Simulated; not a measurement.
# CuO (Tenorite) (C2/c): notebook

The runs below take CuO (Tenorite) through single point, with PBE.

All numbers are computed with an electronic-structure code; they aren't measurements. Logs are shortened: lines on timing, memory, paths and dates and some standing lists are left out, and cuts for length are marked.

## (1) Starting point

Symmetry: C2/c, No. 15, monoclinic system. The conventional cell has a = 4.684 Å, b = 3.423 Å, c = 5.129 Å, α = 90.00°, β = 99.54°, γ = 90.00°. Cu (site symmetry -1) has 4 O at 1.95 to 1.96 Å as nearest neighbours. O (site symmetry 2) has 4 Cu at 1.95 to 1.96 Å as nearest neighbours.

## (2) Single point, PBE

The input, input.yaml:

```yaml
crystal:
  lattice:
    - [2.34185, -1.7113, 0.0]
    - [2.34185, 1.7113, 0.0]
    - [-0.8500274268, 0.0, 5.0578693947]
  atoms:
    - { symbol: Cu, position: [0.5, 0.0, 0.5] }
    - { symbol: Cu, position: [0.0, 0.5, 0.0] }
    - { symbol: O, position: [0.4184, 0.5816, 0.75] }
    - { symbol: O, position: [0.5816, 0.4184, 0.25] }
hamiltonian:
  xc: pbe
  pseudopotentials: { kind: paw }
kpoints:
  mp_grid: { grid: [10, 10, 5] }
scf:
  occupations: { method: gaussian, width: 0.012 }
output:
  forces: true
  stress: true
  eigenvalues: true
  write_density: true
  write_potential: true
  elf: true
  volumetric_format: npy
```

Potentials or basis: built-in PAW.

On the command line:

```
> dft run input.yaml --threads 2 --pin off --max-ram 5632MiB --backend cpu --events-out ev --progress --plain --runs-dir out
```

Log:

```text
Warning: RAYON_NUM_THREADS=2 ignored (pool sized by the plan → 2); use --threads N
Engine: dft, x86_64-unknown-linux-gnu
Pseudopotentials: kind: paw
Pseudopotential: Cu, paw, valence charge 19, recommended cutoff 420 eV (normal), Cu.paw
Pseudopotential: O, paw, valence charge 6, recommended cutoff 420 eV (normal), O.paw
Functional definition: PBE
  parameter kappa = 0.804
  parameter beta = 0.06672455060314922
  exchange = pbe_x(kappa = kappa, mu = beta*pi^2/3)
  correlation = pbe_c(beta = beta)
Crystal: 4 atoms, lattice volume = 40.540 Å³
Basis set: ecut = 420 eV, 787 PW (Γ), exchange–correlation on 40×40×72 points (8 copies of the dense FFT grid, shifted against one another)
Bands: 30, of which v1, the nominal top of the filled ones, is band 25 counted from 1 (24 counted from 0)
Symmetry: 4 space group operations
Space group: C2/c (ITA 15), of the structure as read, at distance tolerance 3.4e-5 Å
k-points: 141 of 500
Non-local potential: Cu, projectors of the file, l = 0: 3, l = 1: 2, l = 2: 3, l = 3: 1
Non-local potential: O, projectors of the file, l = 0: 2, l = 1: 2, l = 2: 1
PAW form: soft (Blöchl's): semilocal exchange-correlation on the pseudo side does not see the compensation charge
PAW one-centre angular grid: Cu, 590 points (default); XC on 64 Gauss nodes
PAW one-centre angular grid: O, 110 points (default); XC on 64 Gauss nodes
Initial density: superposition of atomic densities (neutral atoms: chi_scale 0, normalization atom), corrected by the library's trained network
Initial wavefunctions: pseudopotential atomic-orbital guess
Functional: x = pbe(κ = 0.804, μ = 0.2195149727645171), c = pbe(β = 0.06672455060314922)
SCF iter   1: F=—  HF=-14382.350634 eV  |F-HF|=—  |Δ(HF+E_count)|=         —  Δρ=5.21e-3  dr2=2.68e-3  ethr=1.77e-3  ⟨swp⟩=5.0  Hψ=15021  notcnv=0
preconditioner: auto → Kerker (q_TF=auto, 2.825 Å⁻¹)  [metal: Δε(μ)=0.008 eV  Ē_g=11.246 eV  σ=0.012 eV  W_gap=0.33  n_scr=20 (ndim 8)  ℏωp=34.0 eV  f_vac=0.000  D(μ)=1.89/eV (n_scr^D=20)]
SCF iter   2: F=—  HF=-14382.349987 eV  |F-HF|=—  |Δ(HF+E_count)|=   6.47e-4  Δρ=2.59e-3  dr2=8.20e-4  ethr=5.36e-6  ⟨swp⟩=2.0  Hψ=8336  notcnv=0  defer=121
preconditioner: auto → Resta (q_TF=auto, 2.825 Å⁻¹)  ε∞=10.1  [insulator: Δε(μ)=0.012 eV  Ē_g=11.246 eV  σ=0.012 eV  W_gap=0.51  n_scr=20 (ndim 8)  ℏωp=34.0 eV  f_vac=0.000  D(μ)=1.92/eV (n_scr^D=20)  ε∞_Penn≈10.1]
SCF iter   3: F=—  HF=-14382.349791 eV  |F-HF|=—  |Δ(HF+E_count)|=   1.97e-4  Δρ=5.79e-4  dr2=1.05e-4  ethr=1.64e-6  ⟨swp⟩=2.0  Hψ=7090  notcnv=0  defer=121
SCF iter   4: F=—  HF=-14382.349781 eV  |F-HF|=—  |Δ(HF+E_count)|=   9.75e-6  Δρ=1.90e-4  dr2=1.19e-5  ethr=2.11e-7  ⟨swp⟩=2.0  Hψ=5388  notcnv=0  defer=121
SCF iter   5: F=—  HF=-14382.349797 eV  |F-HF|=—  |Δ(HF+E_count)|=   1.61e-5  Δρ=1.34e-4  dr2=4.34e-6  ethr=2.38e-8  ⟨swp⟩=2.0  Hψ=7219  notcnv=0  defer=121
SCF iter   6: F=—  HF=-14382.349796 eV  |F-HF|=—  |Δ(HF+E_count)|=   9.62e-7  Δρ=3.24e-5  dr2=3.02e-7  ethr=8.68e-9  ⟨swp⟩=2.2  Hψ=6512  notcnv=0  defer=121
SCF iter   7: F=-14382.349796 eV  HF=-14382.349796 eV  |F-HF|=3.12e-9  |Δ(HF+E_count)|=   9.90e-8  Δρ=6.55e-6  dr2=1.58e-8  ethr=2.00e-10  ⟨swp⟩=9.5  Hψ=26421  notcnv=0
SCF 1 converged in 7 iterations: F = -14382.349796 eV  dr2 = 1.58e-8
SCF converged after 7 iterations
Free energy (F): -14382.349796 eV
Harris-Foulkes:  -14382.349796 eV  (|F-HF|=3.12e-9)
Internal energy: -14382.349636 eV  (E = F + TS)
E sigma→0 (E₀):  -14382.349716 eV
Entropy (-TS):   -0.000160 eV (-0.040 meV/atom)
Fermi energy:    12.250775 eV
--- Per-component energies (eV) ---
  E_band       = -854.286686
  E_kinetic    = 943.174302
  E_local      = -9663.205655  (includes V_loc(G=0)·N_el)
  E_nonlocal   = 879.137930
  E_hartree    = 4186.589335
  E_xc         = -323.943772
  E_vxc        = -415.866773  (∫ρ·V_xc dr)
  E_paw        = -3639.779412  (= ΣΔE_a)
  E_vpaw       = -970.701652  (= ΣTr[D̂ρ^β])
  E_aug_tail   = 0.005569  (compensation charges beyond the density's cutoff)
  E_ewald      = -6764.327933
  E_smearing   = -0.000160  (= −TS)
  E_closure    = -0.000000  (closes the sum)
  Σ components = -14382.349796   (vs F -14382.349796, Δ=0.00e0)
--- Forces (eV/Å), atoms counted from 1 ---
  atom   1  Cu    -0.00000000     0.00000000     0.00000000
  atom   2  Cu     0.00000000     0.00000000     0.00000000
  atom   3  O      0.00000000    -0.26297052    -0.00000000
  atom   4  O      0.00000000     0.26297052     0.00000000
  max |Σ_I F_I| component: 9.47e-30 eV/Å
--- Stress (GPa, compression-positive) ---
        5.470593      -0.000000      -1.303273
       -0.000000       6.896074       0.000000
       -1.303274       0.000000       4.678155
  P = ⅓ Tr σ = 5.6816 GPa (56.816 kbar)
--- Band table (eV; the first three rows and the last of 141) ---
  k-point 0: bands = ["-100.3353", "-100.3346", "-57.8703", "-57.8700", "-57.8376", "-57.8290", "-57.4244", "-57.4238", "-7.7321", "-6.3954", "4.0449", "6.6589", "7.0570", "8.9309", "9.1069", "9.1149", "9.1798", "9.2719", "9.5462", "9.6355", "9.8691", "10.0357", "10.0952", "10.5895", "12.4589", "13.1959", "13.9430", "18.2475", "20.3786", "25.5750"]
  k-point 1: bands = ["-100.3352", "-100.3347", "-57.8703", "-57.8700", "-57.8368", "-57.8299", "-57.4243", "-57.4239", "-7.6242", "-6.5489", "4.4253", "6.7401", "7.0870", "8.3183", "8.5874", "8.6475", "9.2913", "9.4772", "9.7344", "9.7493", "9.9676", "10.1563", "10.3383", "10.4846", "12.4272", "13.0403", "14.4764", "17.6934", "21.2137", "25.6164"]
  k-point 2: bands = ["-100.3350", "-100.3349", "-57.8701", "-57.8701", "-57.8347", "-57.8320", "-57.4242", "-57.4240", "-7.3260", "-6.9188", "5.4524", "6.8421", "6.9460", "7.1361", "8.2110", "8.2702", "9.4500", "9.5434", "9.8127", "9.8808", "9.9390", "10.1523", "10.6084", "10.7213", "12.3981", "12.6699", "15.5810", "16.7066", "22.9211", "24.8661"]
  k-point 140: bands = ["-100.3336", "-100.3335", "-57.8834", "-57.8821", "-57.8339", "-57.8320", "-57.4329", "-57.4320", "-6.3279", "-6.2170", "5.3731", "5.8830", "6.5761", "6.6613", "7.0367", "7.4252", "9.4063", "9.6974", "9.9889", "10.0086", "10.5130", "10.5247", "10.9113", "11.0056", "11.5646", "12.2138", "16.8652", "18.0357", "20.8826", "21.5766"]
```

Run time: 11 s. Hardware: 2 threads of Intel Xeon at 2.50GHz (Skylake/Cascade Lake), shared host; peak memory 0.44 GiB.

Results:

```yaml
Free_energy: -14382.3498 eV
Pressure: 5.7 GPa
Largest_force: 0.263 eV/Å
Band_gap_on_the_k_mesh: none (metal or under the smearing width)
```

Forces on the atoms (eV/Å):
```
Cu   0.000  0.000  0.000
Cu   0.000  0.000  0.000
O    0.000 -0.263  0.000
O    0.000  0.263  0.000
```

Levels at points of the mesh, in eV from the Fermi level:
| k point | band 23 | band 24 | band 25 | band 26 | band 27 | band 28 |
| --- | --- | --- | --- | --- | --- | --- |
| (0.00, 0.00, 0.00) | -2.16 | -1.66 | 0.21 | 0.95 | 1.69 | 6.00 |
| (0.00, -0.50, 0.00) | -1.52 | -1.41 | 0.01 | 0.26 | 4.83 | 6.27 |
| (-0.50, -0.50, 0.00) | -1.65 | -1.21 | -0.66 | 1.07 | 3.31 | 7.07 |

Caveat: the pressure holds a Pulay correction of +0.7 GPa for the finite cutoff; the run has no spin polarisation; semilocal functionals often make such compounds metallic where correlation or magnetic order opens a gap, which also shifts bond lengths. With open d or f shells a metallic result of PBE can be an artefact of self-interaction; +U or a hybrid may open a gap.

## (3) Single point, PBE

input.yaml: that of step 2 with these lines changed.

```diff
@@ -16,3 +16,3 @@
 scf:
-  occupations: { method: gaussian, width: 0.012 }
+  occupations: { method: gaussian, width: 0.013 }
 output:
@@ -21,5 +21 @@
   eigenvalues: true
-  write_density: true
-  write_potential: true
-  elf: true
-  volumetric_format: npy
```

Potentials or basis: built-in PAW.

On the command line:

```
> dft run input.yaml --threads 2 --pin off --max-ram 5632MiB --backend cpu --events-out ev --progress --plain --runs-dir out
```

Log:

```text
Warning: RAYON_NUM_THREADS=2 ignored (pool sized by the plan → 2); use --threads N
[... 9 set-up lines as earlier in the session ...]
Crystal: 4 atoms, lattice volume = 40.540 Å³
Basis set: ecut = 420 eV, 787 PW (Γ), exchange–correlation on 40×40×72 points (8 copies of the dense FFT grid, shifted against one another)
Bands: 30, of which v1, the nominal top of the filled ones, is band 25 counted from 1 (24 counted from 0)
[... 2 set-up lines as earlier in the session ...]
k-points: 141 of 500
[... 8 set-up lines as earlier in the session ...]
SCF iter   1: F=—  HF=-14382.350646 eV  |F-HF|=—  |Δ(HF+E_count)|=         —  Δρ=5.21e-3  dr2=2.68e-3  ethr=1.77e-3  ⟨swp⟩=5.0  Hψ=15021  notcnv=0
preconditioner: auto → Kerker (q_TF=auto, 2.825 Å⁻¹)  [metal: Δε(μ)=0.008 eV  Ē_g=11.246 eV  σ=0.013 eV  W_gap=0.31  n_scr=20 (ndim 8)  ℏωp=34.0 eV  f_vac=0.000  D(μ)=1.91/eV (n_scr^D=20)]
SCF iter   2: F=—  HF=-14382.349999 eV  |F-HF|=—  |Δ(HF+E_count)|=   6.47e-4  Δρ=2.59e-3  dr2=8.18e-4  ethr=5.37e-6  ⟨swp⟩=2.0  Hψ=8333  notcnv=0  defer=118
SCF iter   3: F=—  HF=-14382.349793 eV  |F-HF|=—  |Δ(HF+E_count)|=   2.07e-4  Δρ=3.87e-4  dr2=4.77e-5  ethr=1.64e-6  ⟨swp⟩=2.0  Hψ=7078  notcnv=0  defer=118
SCF iter   4: F=—  HF=-14382.349809 eV  |F-HF|=—  |Δ(HF+E_count)|=   1.66e-5  Δρ=1.43e-4  dr2=7.05e-6  ethr=9.54e-8  ⟨swp⟩=2.1  Hψ=6543  notcnv=0  defer=118
SCF iter   5: F=—  HF=-14382.349810 eV  |F-HF|=—  |Δ(HF+E_count)|=   9.16e-7  Δρ=7.11e-5  dr2=1.21e-6  ethr=1.41e-8  ⟨swp⟩=2.5  Hψ=6619  notcnv=0  defer=118
SCF iter   6: F=—  HF=-14382.349810 eV  |F-HF|=—  |Δ(HF+E_count)|=   3.31e-8  Δρ=3.69e-5  dr2=3.76e-7  ethr=2.42e-9  ⟨swp⟩=2.0  Hψ=7477  notcnv=0  defer=118
SCF iter   7: F=-14382.349810 eV  HF=-14382.349810 eV  |F-HF|=1.11e-8  |Δ(HF+E_count)|=   7.85e-8  Δρ=8.62e-6  dr2=2.83e-8  ethr=2.00e-10  ⟨swp⟩=5.3  Hψ=16892  notcnv=0
SCF 1 converged in 7 iterations: F = -14382.349810 eV  dr2 = 2.83e-8
SCF converged after 7 iterations
Free energy (F): -14382.349810 eV
Harris-Foulkes:  -14382.349810 eV  (|F-HF|=1.11e-8)
Internal energy: -14382.349615 eV  (E = F + TS)
E sigma→0 (E₀):  -14382.349712 eV
Entropy (-TS):   -0.000196 eV (-0.049 meV/atom)
Fermi energy:    12.250443 eV
--- Per-component energies (eV) ---
  E_band       = -854.289210
  E_kinetic    = 943.173835
  E_local      = -9663.212507  (includes V_loc(G=0)·N_el)
  E_nonlocal   = 879.138219
  E_hartree    = 4186.595272
  E_xc         = -323.943523
  E_vxc        = -415.866443  (∫ρ·V_xc dr)
  E_paw        = -3639.778548  (= ΣΔE_a)
  E_vpaw       = -970.704156  (= ΣTr[D̂ρ^β])
  E_aug_tail   = 0.005569  (compensation charges beyond the density's cutoff)
  E_ewald      = -6764.327933
  E_smearing   = -0.000196  (= −TS)
  E_closure    = -0.000000  (closes the sum)
  Σ components = -14382.349810   (vs F -14382.349810, Δ=0.00e0)
--- Forces (eV/Å), atoms counted from 1 ---
  atom   1  Cu    -0.00000000     0.00000000     0.00000000
  atom   2  Cu     0.00000000     0.00000000     0.00000000
  atom   3  O      0.00000000    -0.26274087    -0.00000000
  atom   4  O      0.00000000     0.26274087     0.00000000
  max |Σ_I F_I| component: 1.26e-29 eV/Å
--- Stress (GPa, compression-positive) ---
        5.469567      -0.000000      -1.301640
       -0.000000       6.896210       0.000000
       -1.301643       0.000000       4.679939
  P = ⅓ Tr σ = 5.6819 GPa (56.819 kbar)
--- Band table (eV; the first three rows and the last of 141) ---
  k-point 0: bands = ["-100.3353", "-100.3347", "-57.8704", "-57.8701", "-57.8377", "-57.8291", "-57.4244", "-57.4239", "-7.7321", "-6.3954", "4.0448", "6.6589", "7.0570", "8.9308", "9.1069", "9.1149", "9.1797", "9.2718", "9.5462", "9.6355", "9.8690", "10.0356", "10.0951", "10.5894", "12.4589", "13.1958", "13.9430", "18.2475", "20.3785", "25.5750"]
  k-point 1: bands = ["-100.3353", "-100.3348", "-57.8703", "-57.8701", "-57.8369", "-57.8300", "-57.4244", "-57.4239", "-7.6243", "-6.5489", "4.4252", "6.7401", "7.0869", "8.3182", "8.5874", "8.6475", "9.2913", "9.4771", "9.7343", "9.7493", "9.9675", "10.1563", "10.3383", "10.4846", "12.4272", "13.0402", "14.4763", "17.6933", "21.2136", "25.6164"]
  k-point 2: bands = ["-100.3351", "-100.3349", "-57.8702", "-57.8701", "-57.8348", "-57.8321", "-57.4242", "-57.4241", "-7.3260", "-6.9189", "5.4524", "6.8420", "6.9460", "7.1361", "8.2109", "8.2701", "9.4499", "9.5433", "9.8127", "9.8808", "9.9389", "10.1523", "10.6084", "10.7212", "12.3980", "12.6699", "15.5810", "16.7066", "22.9211", "24.8660"]
  k-point 140: bands = ["-100.3337", "-100.3336", "-57.8834", "-57.8822", "-57.8339", "-57.8321", "-57.4330", "-57.4321", "-6.3279", "-6.2170", "5.3731", "5.8830", "6.5761", "6.6612", "7.0366", "7.4252", "9.4063", "9.6973", "9.9888", "10.0085", "10.5129", "10.5246", "10.9112", "11.0055", "11.5645", "12.2137", "16.8652", "18.0357", "20.8826", "21.5765"]
```

It took 8.2 s on 2 threads of Intel Xeon at 2.50GHz (Skylake/Cascade Lake), shared host; peak memory 0.43 GiB.

Results:

```
Free energy            : -14382.3498 eV
Pressure               : 5.7 GPa
Largest force          : 0.263 eV/Å
Band gap on the k mesh : none (metal or under the smearing width)
```

Forces in eV/Å, atoms in the order of the input:
```
Cu   0.000  0.000  0.000
Cu   0.000  0.000  0.000
O    0.000 -0.263  0.000
O    0.000  0.263  0.000
```

Stress tensor (GPa, compression positive):
```
 5.47  0.00 -1.30
 0.00  6.90  0.00
-1.30  0.00  4.68
```

Caveat: the pressure holds a Pulay correction of +0.7 GPa for the finite cutoff; the run has no spin polarisation; semilocal functionals often make such compounds metallic where correlation or magnetic order opens a gap, which also shifts bond lengths. With open d or f shells a metallic result of PBE can be an artefact of self-interaction; +U or a hybrid may open a gap.

## (4) Single point, PBE

input.yaml: that of step 3 with these lines changed.

```diff
@@ -16,3 +16,3 @@
 scf:
-  occupations: { method: gaussian, width: 0.013 }
+  occupations: { method: gaussian, width: 0.014 }
 output:
@@ -21 +21,5 @@
   eigenvalues: true
+  write_density: true
+  write_potential: true
+  elf: true
+  volumetric_format: npy
```

Potentials or basis: built-in PAW.

On the command line:

```
> dft run input.yaml --threads 2 --pin off --max-ram 5632MiB --backend cpu --events-out ev --progress --plain --runs-dir out
```

Log:

```text
Warning: RAYON_NUM_THREADS=2 ignored (pool sized by the plan → 2); use --threads N
[... 3 set-up lines as earlier in the session ...]
[... 50 lines left out ...]
  E_closure    = -0.000000  (closes the sum)
  Σ components = -14382.349826   (vs F -14382.349826, Δ=0.00e0)
--- Forces (eV/Å), atoms counted from 1 ---
  atom   1  Cu    -0.00000000     0.00000000     0.00000000
  atom   2  Cu     0.00000000     0.00000000     0.00000000
  atom   3  O      0.00000000    -0.26254526    -0.00000000
  atom   4  O      0.00000000     0.26254526     0.00000000
  max |Σ_I F_I| component: 1.26e-29 eV/Å
--- Stress (GPa, compression-positive) ---
        5.468415      -0.000000      -1.299866
       -0.000000       6.896537       0.000000
       -1.299868       0.000000       4.681508
  P = ⅓ Tr σ = 5.6822 GPa (56.822 kbar)
--- Band table (eV; the first three rows and the last of 141) ---
  k-point 0: bands = ["-100.3353", "-100.3347", "-57.8703", "-57.8701", "-57.8377", "-57.8291", "-57.4244", "-57.4239", "-7.7321", "-6.3954", "4.0448", "6.6589", "7.0570", "8.9308", "9.1070", "9.1149", "9.1797", "9.2718", "9.5461", "9.6354", "9.8691", "10.0356", "10.0951", "10.5894", "12.4589", "13.1958", "13.9430", "18.2475", "20.3785", "25.5750"]
  k-point 1: bands = ["-100.3353", "-100.3348", "-57.8703", "-57.8701", "-57.8369", "-57.8300", "-57.4244", "-57.4239", "-7.6243", "-6.5489", "4.4252", "6.7401", "7.0869", "8.3182", "8.5874", "8.6475", "9.2913", "9.4771", "9.7343", "9.7493", "9.9675", "10.1563", "10.3383", "10.4846", "12.4272", "13.0402", "14.4763", "17.6933", "21.2136", "25.6164"]
  k-point 2: bands = ["-100.3351", "-100.3349", "-57.8702", "-57.8701", "-57.8348", "-57.8322", "-57.4242", "-57.4240", "-7.3260", "-6.9189", "5.4523", "6.8420", "6.9460", "7.1361", "8.2109", "8.2701", "9.4500", "9.5433", "9.8127", "9.8808", "9.9389", "10.1522", "10.6084", "10.7212", "12.3980", "12.6699", "15.5810", "16.7066", "22.9211", "24.8660"]
  k-point 140: bands = ["-100.3337", "-100.3336", "-57.8834", "-57.8822", "-57.8340", "-57.8321", "-57.4330", "-57.4321", "-6.3279", "-6.2170", "5.3731", "5.8830", "6.5761", "6.6612", "7.0366", "7.4252", "9.4063", "9.6973", "9.9888", "10.0085", "10.5129", "10.5246", "10.9112", "11.0055", "11.5645", "12.2137", "16.8652", "18.0357", "20.8826", "21.5765"]
```

Wall time 11 s (2 threads of Intel Xeon at 2.50GHz (Skylake/Cascade Lake), shared host); peak memory 0.44 GiB.

What came out:

| Item | Value |
| --- | --- |
| Free energy | -14382.3498 eV |
| Pressure | 5.7 GPa |
| Largest force | 0.263 eV/Å |
| Band gap on the k mesh | none (metal or under the smearing width) |

Forces in eV/Å, atoms in the order of the input:
```
Cu   0.000  0.000  0.000
Cu   0.000  0.000  0.000
O    0.000 -0.263  0.000
O    0.000  0.263  0.000
```

Caveat: the pressure holds a Pulay correction of +0.7 GPa for the finite cutoff; the run has no spin polarisation; semilocal functionals often make such compounds metallic where correlation or magnetic order opens a gap, which also shifts bond lengths. With open d or f shells a metallic result of PBE can be an artefact of self-interaction; +U or a hybrid may open a gap.

(Part 1 of 2 ends here.)
